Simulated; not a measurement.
YN (P6_3/mmc) from a database of computed structures, relaxed with r2SCAN, was run under altered settings. All numbers are computed, without spin polarisation but where a row says otherwise.

```xyz
4
Lattice="4.0190 0.0000 0.0000 -2.0095 3.4806 0.0000 0.0000 0.0000 4.9040" Properties=species:S:1:pos:R:3 pbc="T T T"
Y     0.0000    2.3204    3.6780
Y     2.0095    1.1602    1.2260
N     0.0000    2.3204    1.2260
N     2.0095    1.1602    3.6780
```

The base run's other keys:
```yaml
kpoints:
  mp_grid: { grid: [6, 6, 2] }
hamiltonian:
  xc: hse06
scf:
  occupations: { method: fixed }
  n_extra_bands: 5
```

It takes 14 iterations with 1373 plane waves at 420 eV and 14 k points, and leaves a mean stress of -0.57 GPa. The gap over this mesh is 1.686 eV. It ran on 4 threads of Intel(R) Xeon(R) Processor @ 2.50GHz (Skylake/Cascade Lake) (shared host).

Outcomes, with energy and stress as changes against the base:
```
                                     setting    outcome  ΔF (meV/atom)  Δ mean stress (GPa)  gap on the mesh (eV)  iterations  wall time
    PBE hybrid, exx coeff 0.5, omega 0.3 1/Å  converged              –                 -1.7                 2.377          19       37 s
      PBE hybrid, exx coeff 0.75, unscreened  converged              –                 -3.5                 6.209          23       37 s
PBE hybrid, exx coeff 0.15, omega 0.2078 1/Å  converged              –                 +0.8                 1.273          13       27 s
                   scf.exx.max_outer_iter: 1    refused              –                    –                     –           –      1.6 s
                       scf.mixing.beta: 0.05  converged            0.0                  0.0                 1.686          19       29 s
```
A dash marks a value that wasn't obtained or can't be compared. Stress is positive in compression. The base took 31 s. The base's mesh is coarse for a hybrid, so its own values aren't converged.

- PBE hybrid, exx coeff 0.5, omega 0.3 1/Å. That is 50 % exact exchange, screened with ω = 0.3 1/Å, against HSE06's 25 % screened at 0.208 1/Å. The mean stress moves by -1.7 GPa and the gap on the mesh by +0.690 eV (to 2.377). Totals of different functionals aren't comparable.
- PBE hybrid, exx coeff 0.75, unscreened. That is 75 % exact exchange, at all ranges, against HSE06's 25 % screened at 0.208 1/Å. The mean stress moves by -3.5 GPa and the gap on the mesh by +4.523 eV (to 6.209). Totals of different functionals aren't comparable.
- PBE hybrid, exx coeff 0.15, omega 0.2078 1/Å. That is 15 % exact exchange, screened with ω = 0.2078 1/Å, against HSE06's 25 % screened at 0.208 1/Å. The mean stress moves by +0.8 GPa and the gap on the mesh by -0.413 eV (to 1.273). Totals of different functionals aren't comparable. The program warns that on this mesh the truncation of the exchange isn't bounded, so part of the change can be an error of the mesh.
- scf.exx.max_outer_iter: 1. The program doesn't start. Error: invalid value for `scf.exx.max_outer_iter`: an exchange loop that starts behind the semilocal warm-up accepts no state before cycle 2, and this deck runs one: type 2 or more, or drop the key

Within 1 meV an atom, 0.1 GPa and 0.005 eV of the base stay: scf.mixing.beta: 0.05.

The program warns that its thresholds are loose for a hybrid's stress.

The meshes of the hybrids are coarse, so their gaps aren't converged to the digits shown.
